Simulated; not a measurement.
Method: DFT PBE, scalar-relativistic, plane waves, PAW. All cells share a 420 eV cutoff and Γ-centred k meshes spaced at most about 0.3 Å⁻¹ (2π included). No spin polarisation.

Each guess is relaxed in cell and atoms at zero pressure, on a coarse mesh first where it starts far from rest and then on a converged one. The steps can't lower the symmetry of the start, but it can rise. Energies are static (0 K, no zero-point motion).

Two unrelaxed guesses for Al3GaN4:

A.

```cif
data_structure
_symmetry_space_group_name_H-M 'P4/mmm'
_symmetry_Int_Tables_number 123
_cell_length_a 3.3522
_cell_length_b 3.3522
_cell_length_c 9.4815
_cell_angle_alpha 90.000
_cell_angle_beta 90.000
_cell_angle_gamma 90.000
_cell_volume 106.55
loop_
_atom_site_label
_atom_site_type_symbol
_atom_site_symmetry_multiplicity
_atom_site_Wyckoff_symbol
_atom_site_fract_x
_atom_site_fract_y
_atom_site_fract_z
_atom_site_occupancy
Al1 Al 2 g 0.00000 0.00000 0.25000 1
Al2 Al 1 d 0.50000 0.50000 0.50000 1
Ga1 Ga 1 c 0.50000 0.50000 0.00000 1
N1 N 1 a 0.00000 0.00000 0.00000 1
N2 N 2 h 0.50000 0.50000 0.25000 1
N3 N 1 b 0.00000 0.00000 0.50000 1
```

B.

```cif
data_structure
_symmetry_space_group_name_H-M 'P4/mmm'
_symmetry_Int_Tables_number 123
_cell_length_a 3.3522
_cell_length_b 3.3522
_cell_length_c 9.4815
_cell_angle_alpha 90.000
_cell_angle_beta 90.000
_cell_angle_gamma 90.000
_cell_volume 106.55
loop_
_atom_site_label
_atom_site_type_symbol
_atom_site_symmetry_multiplicity
_atom_site_Wyckoff_symbol
_atom_site_fract_x
_atom_site_fract_y
_atom_site_fract_z
_atom_site_occupancy
Al1 Al 2 h 0.50000 0.50000 0.25000 1
Al2 Al 1 b 0.00000 0.00000 0.50000 1
Ga1 Ga 1 a 0.00000 0.00000 0.00000 1
N1 N 2 g 0.00000 0.00000 0.25000 1
N2 N 1 d 0.50000 0.50000 0.50000 1
N3 N 1 c 0.50000 0.50000 0.00000 1
```

Task: Do they relax into the same structure? If not, which is lower?

Result: Yes. Both fall into one structure. A: P4/mmm at 13.3 Å³/atom → P4/mmm at 8.8 Å³/atom; B: P4/mmm at 13.3 Å³/atom → P4/mmm at 8.8 Å³/atom. Conventional cell: a = 2.914 Å, c = 8.261 Å. Al on a site of symmetry 4mm is surrounded by 6 N at 2.03–2.10 Å; Al on a site of symmetry 4/mmm has 6 N at 2.01–2.06 Å; around Ga lie 6 N at 2.06–2.12 Å; N on a site of symmetry 4/mmm has 4 Ga at 2.06 Å and 2 Al at 2.10 Å; 2 more sites not described.

Space group P4/mmm (No. 123). a = 2.914 Å, b = 2.914 Å, c = 8.261 Å, α = 90.00°, β = 90.00°, γ = 90.00°
```tsv
atom	site	symmetry	x	y	z
Al	2g	4mm	0.0000	0.0000	0.2542
Al	1d	4/mmm	0.5000	0.5000	0.5000
Ga	1c	4/mmm	0.5000	0.5000	0.0000
N	1a	4/mmm	0.0000	0.0000	0.0000
N	2h	4mm	0.5000	0.5000	0.2561
N	1b	4/mmm	0.0000	0.0000	0.5000
```

Ends held by symmetry can be saddle points. This end isn't the lowest form computed: that has Al and Ga ordered on wurtzite sites, space group Pm (No. 6), is reached from a Materials Project cell and lies 265 meV/atom below it. Some candidate types were left out of the draw beforehand, so a known form may be missing.
